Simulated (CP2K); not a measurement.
Crystal: SiO2.

```
CELL_PARAMETERS angstrom
4.91497 0.00000 0.00000
-2.45748 4.25649 0.00000
0.00000 0.00000 5.43130
ATOMIC_POSITIONS crystal
Si 0.46891 0.00000 0.33333
Si 0.00000 0.46891 0.66667
Si 0.53109 0.53109 0.00000
O 0.85583 0.58661 0.88178
O 0.73078 0.14417 0.54844
O 0.41339 0.26922 0.21511
O 0.14417 0.73078 0.45156
O 0.58661 0.85583 0.11822
O 0.26922 0.41339 0.78489
```

The cell comes from a database or a generator and needn't be the stable form of this composition.

Base run:

| Quantity | Value |
| --- | --- |
| Program | CP2K 2026.2 |
| Functional | PBE |
| Potentials or basis | POTENTIAL_UZH Si GTH-PBE-q4, O GTH-PBE-q6; TZV2P-MOLOPT-PBE-GTH basis |
| Density cutoff | 9524 eV |
| k mesh | 5 × 5 × 4 |
| Occupations | fermi-dirac, width 0.05 eV |
| Spin | no spin polarisation |

Its results: band gap on the k mesh 5.94 eV, indirect (least direct gap 6.23 eV); pressure 3.7 GPa; largest force 0.134 eV/Å.

**Question.** After a change of settings the same cell gave: band gap on the k mesh 6.52 eV, indirect (least direct gap 6.83 eV); pressure 5.4 GPa; largest force 0.347 eV/Å. Which change was it?
A. potentials or basis from POTENTIAL_UZH Si GTH-PBE-q4, O GTH-PBE-q6; TZV2P-MOLOPT-PBE-GTH basis to POTENTIAL_UZH Si GTH-PBE-q4, O GTH-PBE-q6; TZVP-MOLOPT-PBE-GTH basis; basis sets from Si TZV2P-MOLOPT-PBE-GTH-q4, O TZV2P-MOLOPT-PBE-GTH-q6 to Si TZVP-MOLOPT-PBE-GTH-q4, O TZVP-MOLOPT-PBE-GTH-q6
B. potentials or basis from POTENTIAL_UZH Si GTH-PBE-q4, O GTH-PBE-q6; TZV2P-MOLOPT-PBE-GTH basis to POTENTIAL_UZH Si GTH-PBE-q4, O GTH-PBE-q6; ccGRB-D basis; basis sets from Si TZV2P-MOLOPT-PBE-GTH-q4, O TZV2P-MOLOPT-PBE-GTH-q6 to Si ccGRB-D-q4, O ccGRB-D-q6
C. potentials or basis from POTENTIAL_UZH Si GTH-PBE-q4, O GTH-PBE-q6; TZV2P-MOLOPT-PBE-GTH basis to POTENTIAL_UZH Si GTH-PBE-q4, O GTH-PBE-q6; DZVP-MOLOPT-PBE-GTH basis; basis sets from Si TZV2P-MOLOPT-PBE-GTH-q4, O TZV2P-MOLOPT-PBE-GTH-q6 to Si DZVP-MOLOPT-PBE-GTH-q4, O DZVP-MOLOPT-PBE-GTH-q6

**Answer.** C.

Caveats: the basis of atomic orbitals isn't converged, which shifts pressures, moduli and gaps.

Timing: 4 timed runs behind this (PBE band structure; inputs of 9 atoms) took 30 s to 2.6 min of wall time each, on one thread of Arm Neoverse V2. Launch command: `OMP_NUM_THREADS=1 cp2k.psmp -i sio2_bands.inp -o sio2_bands.out`. The hosts were shared, so the times are rough.
